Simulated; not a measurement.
# CuCl: restoring forces

CuCl is deformed so: atom 2 (Cl) moved by (0.035, 0.035, 0.000) Å. What stress and forces result, by LAPW, PAW and all-electron datasets made for the crystal?

Program: an electronic-structure code. Level of theory: DFT PBE, scalar-relativistic. These are calculated values, not measurements.

### Step 1. The starting structure

It takes space group F-43m (No. 216, cubic). The conventional cell has a = 5.420 Å, b = 5.420 Å, c = 5.420 Å, α = 90.00°, β = 90.00°, γ = 90.00°. Around Cu (site symmetry -43m) lie 4 Cl at 2.35 Å. Cl (site symmetry -43m) is surrounded by 4 Cu at 2.35 Å.

As a file:

```
Cu Cl
1.0
     0.00000    2.71010    2.71010
     2.71010    0.00000    2.71010
     2.71010    2.71010    0.00000
Cu Cl
1 1
Direct
  0.00000 0.00000 0.00000
  0.75000 0.75000 0.75000
```

Atoms are numbered in the order of the input: Cu1, Cl2.

### Step 2. The deformed structure

Space group F-43m before, Cm after.

### Step 3. All-electron LAPW

Contents of input.yaml:

```yaml
crystal:
  lattice:
    - [0.0, 2.7101, 2.7101]
    - [2.7101, 0.0, 2.7101]
    - [2.7101, 2.7101, 0.0]
  atoms:
    - { symbol: Cu, position: [0.0, 0.0, 0.0] }
    - { symbol: Cl, position: [0.75, 0.75, 0.7630456441] }
kpoints:
  mp_grid: { grid: [11, 11, 11] }
scf:
  occupations: { method: fermi_dirac, width: 0.03 }
hamiltonian:
  xc: pbe
  pseudopotentials: { kind: all_electron, lapw: { basis_error: 0.00025 } }
output:
  forces: true
  stress: true
  eigenvalues: true
```

### Step 4. Frozen-core PAW

input.yaml, as its differences from that of step 3:

```diff
@@ -14,3 +14,3 @@
   xc: pbe
-  pseudopotentials: { kind: all_electron, lapw: { basis_error: 0.00025 } }
+  pseudopotentials: { kind: paw }
 output:
@@ -19 +19,2 @@
   eigenvalues: true
+  efg: { contact_densities: true }
```

### Step 5. Datasets made for this crystal

input.yaml, as its differences from that of step 4:

```diff
@@ -14,3 +14,3 @@
   xc: pbe
-  pseudopotentials: { kind: paw }
+  pseudopotentials: { kind: all_electron, datasets: crystal }
 output:
```

(Steps that only read results are left out.)

**Question.** What will these runs give? Wanted: pressure; largest shear or deviatoric stress; force on Cl2 along the move.

The runs gave:

| quantity | value |
| --- | --- |
| pressure | LAPW 0.20, PAW 0.17, crystal datasets 0.20 GPa |
| largest shear or deviatoric stress (LAPW) | 0.40 GPa |
| force on Cl2 along the move | -0.075 eV/Å |

What this shows: Cl2 feels a force against its move, a stiffness of 1.50 eV/Å² with all periodic images moving together. No run of the undeformed cell stands beside it, so the pressure holds what the given cell had before the change. PAW: stress within 0.03 GPa of LAPW, forces within 1 meV/Å. Crystal datasets: stress within 0.01 GPa of LAPW, forces within 1 meV/Å.

Cost: 3 timed runs behind this (inputs of 2 atoms) needed 21 s to 2.2 min of wall time each, on one thread (processor not recorded). The program was a development build.
